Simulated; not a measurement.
# BaMn2As2 (I4/mmm): equation of state

One table from this session's results is given with a row withheld; the runs are named, their logs left out.

Program: an electronic-structure code. Level of theory: DFT PBE, scalar-relativistic, plane waves, PAW. These are calculated values, not measurements.

These runs use a low cutoff (300 eV) and a coarse mesh on purpose, to show what cheap settings give: their numbers aren't properties of the material.

**The system as given**

The structure is tetragonal, space group I4/mmm (No. 139). The conventional cell has a = 4.107 Å, b = 4.107 Å, c = 13.341 Å, α = 90.00°, β = 90.00°, γ = 90.00°. Around Ba (site symmetry 4/mmm) lie 8 As at 3.46 Å and 8 Mn at 3.92 Å. Around Mn (site symmetry -4m2) lie 4 As at 2.51 Å. As (site symmetry 4mm) is surrounded by 4 Mn at 2.51 Å and 4 Ba at 3.46 Å.

Coordinates:

```cif
data_structure
_symmetry_space_group_name_H-M 'P 1'
_symmetry_Int_Tables_number 1
_cell_length_a 7.2753
_cell_length_b 7.2753
_cell_length_c 7.2753
_cell_angle_alpha 147.211
_cell_angle_beta 147.211
_cell_angle_gamma 47.051
_cell_volume 112.51
loop_
_atom_site_label
_atom_site_type_symbol
_atom_site_fract_x
_atom_site_fract_y
_atom_site_fract_z
_atom_site_occupancy
Ba1 Ba 0.00000 0.00000 0.00000 1
Mn1 Mn 0.75000 0.25000 0.50000 1
Mn2 Mn 0.25000 0.75000 0.50000 1
As1 As 0.64166 0.64166 0.00000 1
As2 As 0.35834 0.35834 0.00000 1
```

An earlier run at PBE left this cell at 22.502 Å³/atom and 0.00 GPa (6×6×6 mesh). The large moments point both ways and cancel.

Volume factors to run: 0.980, 1.020, 0.960, 1.040.

The first run:

input.yaml

```yaml
crystal:
  lattice:
    - [-2.0396590331, 2.0396590331, 6.6258570849]
    - [2.0396590331, -2.0396590331, 6.6258570849]
    - [2.0396590331, 2.0396590331, -6.6258570849]
  atoms:
    - { symbol: Ba, position: [0.0, 0.0, 0.0] }
    - { symbol: Mn, position: [0.75, 0.25, 0.5], spin: 3.75 }
    - { symbol: Mn, position: [0.25, 0.75, 0.5], spin: -3.75 }
    - { symbol: As, position: [0.6416592639, 0.6416592639, 0.0] }
    - { symbol: As, position: [0.3583407361, 0.3583407361, 0.0] }
basis:
  ecutwfc: 300
  ecutrho_ratio: 4
kpoints:
  mp_grid: { grid: [6, 6, 6] }
hamiltonian:
  xc: pbe
scf:
  occupations: { method: gaussian, width: 0.05 }
output:
  forces: true
  stress: true
  eigenvalues: true
  populations: true
magnetization:
  spin_polarized: true
relax:
  f_tol: 0.01
  max_steps: 40
  cell: { stress_tol: 0.1, fix: [volume] }
```

Launch:

```console
$ dft run input.yaml --threads 2 --pin off --max-ram 5120MiB --backend cpu --events-out ev --progress --plain --runs-dir out
```

Steps of the session up to this table: Volume × 0.980; Volume × 1.020; Scaling the volume by 0.960; Volume × 1.040.

One table of the session follows, with a row left open; its other results are not shown here.

It belongs to the step «Energy and pressure against volume». 

| volume (Å³/atom) | energy (meV/atom) | pressure (GPa) | gap (eV) | moment of atom 2 (μB) |
| --- | --- | --- | --- | --- |
| 21.602 | 5.16 | 2.11 | 0.06 | 3.30 |
| 22.052 | ? | ? | ? | ? |
| 22.502 | 0.00 | 0.00 | 0.13 | 3.41 |
| 22.952 | 1.58 | -0.92 | 0.18 | 3.46 |
| 23.402 | 5.42 | -1.73 | 0.22 | 3.50 |

Q: Estimate the row for volume (Å³/atom) = 22.052 from the others.

Worked estimate for «energy (meV/atom)». A straight line through the neighbours (21.602, 5.16) and (22.502, 0.00) gives 5.16 + (0.00 − 5.16) × (22.052 − 21.602) / (22.502 − 21.602) = 2.58; a parabola fitted to 3 rows on both sides gives 1.19.

**Answer.** energy (meV/atom): 1.03; pressure (GPa): 1.01; gap (eV): 0.09; moment of atom 2 (μB): 3.36. In «energy (meV/atom)» the line misses by +1.55 and the parabola by +0.16.

To keep in mind: Warnings in the runs' records: cutoff below recommended, stability check not made.

Time and hardware: 5 of the runs behind this (inputs of 5 atoms) took 47 s to 1.9 min of wall time each (median 59 s), on 2 threads of Arm Neoverse V1. The hosts were shared with other jobs. The program was a development build.
